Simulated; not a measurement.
The system is ZrGe2.

```xyz
6
Lattice="1.8946 -7.4875 0.0000 1.8946 7.4875 0.0000 0.0000 0.0000 3.7606" Properties=species:S:1:pos:R:3 pbc="T T T"
Zr    1.8946    5.9002    0.9402
Zr    1.8946   -5.9002    2.8205
Ge    1.8947    0.8835    0.9402
Ge    1.8947   -0.8835    2.8205
Ge    1.8946   -3.7437    0.9402
Ge    1.8946    3.7437    2.8205
```

| Quantity | Value |
| --- | --- |
| Program | unnamed code |
| Task | single point |
| Functional | PBE |
| Potentials or basis | built-in PAW |
| Cutoff | 420 eV (not typed: the program's choice for these potentials) |
| k mesh | 7 × 7 × 7 |
| Occupations | fermi-dirac, width 0.05 eV |
| Spin | no spin polarisation |

On this cell: pressure 4.6 GPa; largest force 0.220 eV/Å; band gap on the k mesh none (metal or under the smearing width).

The same run follows on a disturbed copy (atoms moved at random, drawn with an rms of 0.05 Å):

```
Zr Ge
1.0
     1.89465   -7.48750    0.00000
     1.89465    7.48750    0.00000
     0.00000    0.00000    3.76060
Zr Ge
2 4
Direct
  0.09302 0.88371 0.24754
  0.89896 0.11102 0.75832
  0.43611 0.55200 0.24029
  0.55696 0.43154 0.74141
  0.75172 0.25101 0.24787
  0.25199 0.75423 0.73802
```

Problem. What does the disturbed cell give?

Solution. The energy (extrapolated to zero smearing) moves by +7.6 meV/atom; pressure 4.8 GPa; largest force 0.777 eV/Å; band gap on the k mesh none (metal or under the smearing width).

Forces on the atoms (eV/Å):
```
Zr   0.322  0.034 -0.252
Zr  -0.383 -0.212 -0.642
Ge   0.278  0.002  0.532
Ge  -0.120  0.257  0.186
Ge  -0.037  0.052 -0.069
Ge  -0.060 -0.133  0.245
```

Stress tensor (GPa, compression positive):
```
 5.03 -0.32  0.10
-0.32  4.06  0.01
 0.10  0.01  5.28
```

Cost: of two timed runs behind this (PBE single point; inputs of 6 atoms), the shorter needed 14 s of wall time and the longer 45 s, on 2 threads of Intel Xeon at 2.8 GHz (Skylake/Cascade Lake). Launch command: `dft run input.yaml --threads 2 --pin off --max-ram 5120MiB --backend cpu --events-out ev --progress --plain --runs-dir out`. The hosts were shared, so the times are rough. The program was a development build.
